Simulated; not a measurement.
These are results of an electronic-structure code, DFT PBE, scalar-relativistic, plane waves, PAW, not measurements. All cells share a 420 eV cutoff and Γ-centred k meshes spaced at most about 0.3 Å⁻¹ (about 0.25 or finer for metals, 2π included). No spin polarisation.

Each guess is relaxed in cell and atoms at zero pressure, on a coarse mesh first where it starts far from rest and then on a converged one. The steps can't lower the symmetry of the start, but it can rise. Energies are static (0 K, no zero-point motion).

This guess for TaC isn't its lowest structure:

```
Ta C
1.0
     3.36170    0.00000    0.00000
    -1.68085    2.91132    0.00000
     0.00000    0.00000    3.24488
Ta C
1 1
Direct
  0.66667 0.33333 0.00000
  0.33333 0.66667 0.50000
```

Problem. What does it relax into?

Solution. P-6m2 at 15.9 Å³/atom → P-6m2 (tungsten carbide type) at 11.6 Å³/atom. Conventional cell: a = 3.052 Å, c = 2.878 Å. Around Ta lie 6 C at 2.27 Å, 2 Ta at 2.88 Å and 6 Ta at 3.05 Å; C has 6 Ta at 2.27 Å.

```cif
data_structure
_symmetry_space_group_name_H-M 'P-6m2'
_symmetry_Int_Tables_number 187
_cell_length_a 3.0515
_cell_length_b 3.0515
_cell_length_c 2.8783
_cell_angle_alpha 90.000
_cell_angle_beta 90.000
_cell_angle_gamma 120.000
_cell_volume 23.21
loop_
_atom_site_label
_atom_site_type_symbol
_atom_site_symmetry_multiplicity
_atom_site_Wyckoff_symbol
_atom_site_fract_x
_atom_site_fract_y
_atom_site_fract_z
_atom_site_occupancy
Ta1 Ta 1 e 0.66667 0.33333 0.00000 1
C1 C 1 d 0.33333 0.66667 0.50000 1
```

Problem. Compare it with the lowest TaC structure at this level.

Solution. It lies 0.42 eV/atom above the lowest of the 7 forms computed, a structure that the Crystallography Open Database (COD) lists, of the rock salt type. Space group Fm-3m (No. 225), cubic, a = 4.475 Å. Ta is surrounded by 6 C at 2.24 Å; around C lie 6 Ta at 2.24 Å. That form has 11.2 Å³/atom and no gap on its mesh, nor has the guess's end. Counting C atoms around Ta (those within 1.25 times the shortest such distance or 1.15 times the sum of covalent radii), the guess's end and the lowest form both have Ta 6.

Spin–orbit coupling, which can matter for Ta, is left out. Some structure types and database cells were kept out of the candidates from the start, so a known form may be missing.
